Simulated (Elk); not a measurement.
**AgSbTe₂: computed DOS**

```cif
data_structure
_symmetry_space_group_name_H-M 'P 1'
_symmetry_Int_Tables_number 1
_cell_length_a 4.3490
_cell_length_b 4.3490
_cell_length_c 6.0608
_cell_angle_alpha 90.000
_cell_angle_beta 90.000
_cell_angle_gamma 90.000
_cell_volume 114.63
loop_
_atom_site_label
_atom_site_type_symbol
_atom_site_fract_x
_atom_site_fract_y
_atom_site_fract_z
_atom_site_occupancy
Ag1 Ag 0.50000 0.50000 0.00000 1
Sb1 Sb 0.00000 0.00000 0.50000 1
Te1 Te 0.50000 0.50000 0.50000 1
Te2 Te 0.00000 0.00000 0.00000 1
```

The runs use the primitive cell with vectors (4.349, 0.000, 0.000), (0.000, 4.349, 0.000), (0.000, 0.000, 6.061) Å, to which the k mesh refers.

The cell is the one relaxed in the Materials Project (mp-12359), not relaxed further here; entries there can be hypothetical.

No spin–orbit coupling, which matters for the heavy atoms here.

Computed with DFT, PBE, all-electron APW+lo, Dirac cores, scalar-relativistic bands (Elk 11.2.3 with local patches).

Numerical set-up: a Γ-centred 8×8×6 k mesh, Fermi–Dirac smearing of 0.0544 eV, R·Kmax = 8 on the mean sphere radius, lmax = 10, no spin polarisation; no run of a second program bears this one out, and levels, gaps and moments can depend on Elk's basis and start.

States per eV and cell, averaged over 0.4 eV, from -9.8 to 5.9 eV, with energies (bin centres) from the Fermi level; empty bins are left out. The partial columns, the largest 5 alone, are parts inside the muffin-tin spheres by angular momentum, or the part between the spheres (interstitial), summed over atoms of an element.

```tsv
E (eV)	total	interstitial	Ag d	Te p	Sb p	Sb s
-9.7	0.44	0.13	0.00	0.03	0.00	0.23
-9.3	1.00	0.27	0.00	0.06	0.01	0.51
-8.9	1.30	0.33	0.01	0.07	0.01	0.61
-8.5	1.28	0.31	0.01	0.06	0.01	0.60
-8.1	0.66	0.15	0.00	0.03	0.01	0.31
-7.7	0.34	0.07	0.00	0.01	0.00	0.16
-7.4	0.11	0.02	0.00	0.00	0.00	0.05
-7.0	0.01	0.00	0.00	0.00	0.00	0.00
-5.8	0.01	0.01	0.00	0.00	0.00	0.00
-5.4	0.50	0.24	0.03	0.13	0.08	0.00
-5.0	2.27	0.95	0.41	0.55	0.25	0.01
-4.7	5.88	1.86	2.30	1.13	0.33	0.03
-4.3	7.08	1.53	4.23	0.89	0.23	0.04
-3.9	9.31	1.30	7.12	0.56	0.16	0.04
-3.5	7.77	1.18	5.47	0.64	0.28	0.02
-3.1	4.42	1.10	1.96	0.78	0.32	0.02
-2.7	3.15	1.06	0.66	0.87	0.28	0.03
-2.3	2.63	0.98	0.32	0.88	0.23	0.03
-2.0	2.64	0.98	0.24	0.95	0.22	0.06
-1.6	2.82	1.03	0.28	1.02	0.21	0.07
-1.2	2.55	0.91	0.27	0.99	0.16	0.05
-0.8	2.54	0.87	0.27	1.02	0.16	0.05
-0.4	2.59	0.86	0.29	0.97	0.25	0.05
0.0	1.34	0.46	0.13	0.41	0.22	0.02
0.4	1.55	0.55	0.07	0.36	0.39	0.03
0.7	1.51	0.53	0.06	0.36	0.37	0.02
1.1	1.64	0.59	0.05	0.38	0.38	0.02
1.5	1.76	0.65	0.03	0.38	0.39	0.04
1.9	1.26	0.46	0.01	0.28	0.29	0.03
2.3	1.34	0.51	0.01	0.28	0.26	0.03
2.7	1.66	0.65	0.02	0.34	0.28	0.02
3.1	2.16	0.86	0.02	0.46	0.35	0.02
3.4	3.26	1.40	0.04	0.66	0.48	0.03
3.8	3.00	1.35	0.04	0.62	0.46	0.02
4.2	1.94	0.96	0.03	0.36	0.27	0.01
4.6	2.31	1.28	0.04	0.31	0.24	0.01
5.0	2.79	1.56	0.05	0.34	0.26	0.01
5.4	2.92	1.73	0.07	0.31	0.17	0.00
5.8	2.23	1.39	0.06	0.21	0.06	0.00
```

**Question.** Which of the resolved shells contributes most within 0.3 eV of the Fermi level?

**Answer.** Te p, with 28 % of all states there; Sb p follows with 20 %.

**Question.** Where is the centre of the filled Ag d states between -15 eV and the top of the filled states?

**Answer.** -3.70 eV from the Fermi level.

Timing: the Elk run behind this (4 atoms in its input) needed 3.3 min of wall time on one thread (processor not recorded).
